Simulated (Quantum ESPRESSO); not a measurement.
# CrB4 (Immm) in Quantum ESPRESSO: settings compared, part 2 of 2

Quantum ESPRESSO 7.5. The steps go on from the part before.

### Step 5. Single point, LDA, collinear spin, ferromagnetic start, 7.33 Å³/atom

pw.in reads:

```
&CONTROL
  calculation = 'scf'
  prefix = 'pwscf'
  outdir = './tmp'
  pseudo_dir = './pseudo'
  tprnfor = .true.
  tstress = .true.
  disk_io = 'nowf'
/
&SYSTEM
  ibrav = 0
  nat = 5
  ntyp = 2
  ecutwfc = 45
  ecutrho = 360
  nbnd = 23
  occupations = 'smearing'
  smearing = 'fd'
  degauss = 0.00367493
  nspin = 2
  starting_magnetization(1) = 0.2143
  starting_magnetization(2) = 0
/
&ELECTRONS
  conv_thr = 1d-09
  electron_maxstep = 120
  mixing_beta = 0.3
/
ATOMIC_SPECIES
Cr    51.9961 cr_lda_v1.5.uspp.F.UPF
B     10.8100 b_lda_v1.4.uspp.F.UPF
CELL_PARAMETERS angstrom
  -1.4262131325    2.3581659629    2.7243913916
   1.4262131325   -2.3581659629    2.7243913916
   1.4262131325    2.3581659629   -2.7243913916
ATOMIC_POSITIONS crystal
Cr     0.0000000000    0.0000000000    0.0000000000
B      0.5374000000    0.3441000000    0.1933000000
B      0.4626000000    0.6559000000    0.8067000000
B      0.8492000000    0.6559000000    0.1933000000
B      0.1508000000    0.3441000000    0.8067000000
K_POINTS automatic
9 9 9 0 0 0
```

The run is started by

```bash
> OMP_NUM_THREADS=1 mpirun -n 2 pw.x -nk 2 -in pw.in > pw.out
```

It took 60 s on 2 MPI ranks of Arm Neoverse V2, shared host; peak memory 0.34 GiB.

Results (log left out):

```
Free energy                                           : -2736.7416 eV
Pressure                                              : -7.1 GPa
Largest force                                         : 0.481 eV/Å
Band gap on the k mesh                                : none (metal or under the smearing width)
Net moment                                            : 0.00 μB per cell
Absolute moment                                       : 0.00 μB per cell
Valence electrons inside the program's atomic spheres : Cr 11.36; B 1.27
```

Caveat: the starting moments collapsed, and a magnetic state may lie lower.

### Step 6. Single point, LDA, collinear spin, ferromagnetic start, 7.48 Å³/atom

pw.in: that of step 5 with these lines changed.

```diff
@@ -32,5 +32,5 @@
 CELL_PARAMETERS angstrom
-  -1.4262131325    2.3581659629    2.7243913916
-   1.4262131325   -2.3581659629    2.7243913916
-   1.4262131325    2.3581659629   -2.7243913916
+  -1.4358500000    2.3741000000    2.7428000000
+   1.4358500000   -2.3741000000    2.7428000000
+   1.4358500000    2.3741000000   -2.7428000000
 ATOMIC_POSITIONS crystal
```

Potentials or basis: GBRV 1.5 LDA.

The run is started by

```bash
> OMP_NUM_THREADS=1 mpirun -n 2 pw.x -nk 2 -in pw.in > pw.out
```

It took 60 s on 2 MPI ranks of Arm Neoverse V2, shared host; peak memory 0.34 GiB.

Results (log left out):

```
Free energy                                           : -2736.6957 eV
Pressure                                              : -12.6 GPa
Largest force                                         : 0.476 eV/Å
Band gap on the k mesh                                : none (metal or under the smearing width)
Net moment                                            : 0.00 μB per cell
Absolute moment                                       : 0.00 μB per cell
Valence electrons inside the program's atomic spheres : Cr 11.39; B 1.28
```

Caveat: the starting moments collapsed, and a magnetic state may lie lower.

### Step 7. Single point, LDA, collinear spin, ferromagnetic start, 7.63 Å³/atom

pw.in: that of step 6 with these lines changed.

```diff
@@ -32,5 +32,5 @@
 CELL_PARAMETERS angstrom
-  -1.4358500000    2.3741000000    2.7428000000
-   1.4358500000   -2.3741000000    2.7428000000
-   1.4358500000    2.3741000000   -2.7428000000
+  -1.4453592175    2.3898229748    2.7609647678
+   1.4453592175   -2.3898229748    2.7609647678
+   1.4453592175    2.3898229748   -2.7609647678
 ATOMIC_POSITIONS crystal
```

The run is started by

```bash
> OMP_NUM_THREADS=1 mpirun -n 2 pw.x -nk 2 -in pw.in > pw.out
```

It took 66 s on 2 MPI ranks of Arm Neoverse V2, shared host; peak memory 0.34 GiB.

The run converged. Its results:

```
Free energy                                           : -2736.6255 eV
Pressure                                              : -17.5 GPa
Largest force                                         : 0.470 eV/Å
Band gap on the k mesh                                : none (metal or under the smearing width)
Net moment                                            : 0.00 μB per cell
Absolute moment                                       : 0.00 μB per cell
Valence electrons inside the program's atomic spheres : Cr 11.41; B 1.29
```

Caveat: the starting moments collapsed, and a magnetic state may lie lower.

### Step 8. Single point, LDA, collinear spin, ferromagnetic start, 7.78 Å³/atom

pw.in: that of step 7 with these lines changed.

```diff
@@ -32,5 +32,5 @@
 CELL_PARAMETERS angstrom
-  -1.4453592175    2.3898229748    2.7609647678
-   1.4453592175   -2.3898229748    2.7609647678
-   1.4453592175    2.3898229748   -2.7609647678
+  -1.4547449300    2.4053417406    2.7788936128
+   1.4547449300   -2.4053417406    2.7788936128
+   1.4547449300    2.4053417406   -2.7788936128
 ATOMIC_POSITIONS crystal
```

The run is started by

```bash
> OMP_NUM_THREADS=1 mpirun -n 2 pw.x -nk 2 -in pw.in > pw.out
```

It took 67 s on 2 MPI ranks of Arm Neoverse V2, shared host; peak memory 0.34 GiB.

The run converged. Its results:

- Free energy: -2736.5332 eV
- Pressure: -22.0 GPa
- Largest force: 0.464 eV/Å
- Band gap on the k mesh: none (metal or under the smearing width)
- Net moment: 0.00 μB per cell
- Absolute moment: 0.00 μB per cell
- Valence electrons inside the program's atomic spheres: Cr 11.44; B 1.29

Caveat: the starting moments collapsed, and a magnetic state may lie lower.

### Step 9. Single point, LDA, collinear spin, ferromagnetic start, 7.93 Å³/atom

pw.in: that of step 8 with these lines changed.

```diff
@@ -32,5 +32,5 @@
 CELL_PARAMETERS angstrom
-  -1.4547449300    2.4053417406    2.7788936128
-   1.4547449300   -2.4053417406    2.7788936128
-   1.4547449300    2.4053417406   -2.7788936128
+  -1.4640110711    2.4206628017    2.7965940493
+   1.4640110711   -2.4206628017    2.7965940493
+   1.4640110711    2.4206628017   -2.7965940493
 ATOMIC_POSITIONS crystal
```

Potentials or basis: GBRV 1.5 LDA.

The run is started by

```bash
> OMP_NUM_THREADS=1 mpirun -n 2 pw.x -nk 2 -in pw.in > pw.out
```

It took 1.9 min on 2 MPI ranks of Arm Neoverse V2, shared host; peak memory 0.34 GiB.

The run converged. Its results:

* Free energy: -2736.4210 eV
* Pressure: -26.1 GPa
* Largest force: 0.457 eV/Å
* Band gap on the k mesh: none (metal or under the smearing width)
* Net moment: 0.00 μB per cell
* Absolute moment: 0.00 μB per cell
* Valence electrons inside the program's atomic spheres: Cr 11.46; B 1.30

Caveat: the starting moments collapsed, and a magnetic state may lie lower.

### Step 10. Equation of state, LDA, collinear spin, ferromagnetic start

This step only gathers the single runs of the series.

What came out:

```yaml
Equilibrium_volume: 7.16 Å³/atom
Bulk_modulus_at_fixed_shape_and_positions: 309 GPa
Pressure_derivative_of_the_bulk_modulus: 3.8
```

Energy against volume, from the lowest point:
```tsv
volume (Å³/atom)	energy (meV/atom)
7.031	2.13
7.181	0.00
7.330	3.82
7.480	13.00
7.629	27.04
7.779	45.50
7.929	67.94
```

Caveat: the cell was scaled at fixed shape and fractional positions, which overstates the stiffness of a crystal with free parameters, most of all of layers and chains.

### Step 11. For comparison

An earlier run on the cell as given: functional PBEsol; potentials or basis GBRV 1.5 PBEsol; cutoff 612 eV; density cutoff 4898 eV; k mesh 11 × 11 × 11; occupations fermi-dirac, width 0.05 eV; collinear spin, ferromagnetic start; starting moments [3.0, 0.0, 0.0, 0.0, 0.0] μB.

- Pressure: -7.1 GPa
- Largest force: 0.483 eV/Å
- Band gap on the k mesh: none (metal or under the smearing width)
- Net moment: 0.00 μB per cell
- Absolute moment: 0.00 μB per cell
- Valence electrons inside the program's atomic spheres: Cr 11.38; B 1.27
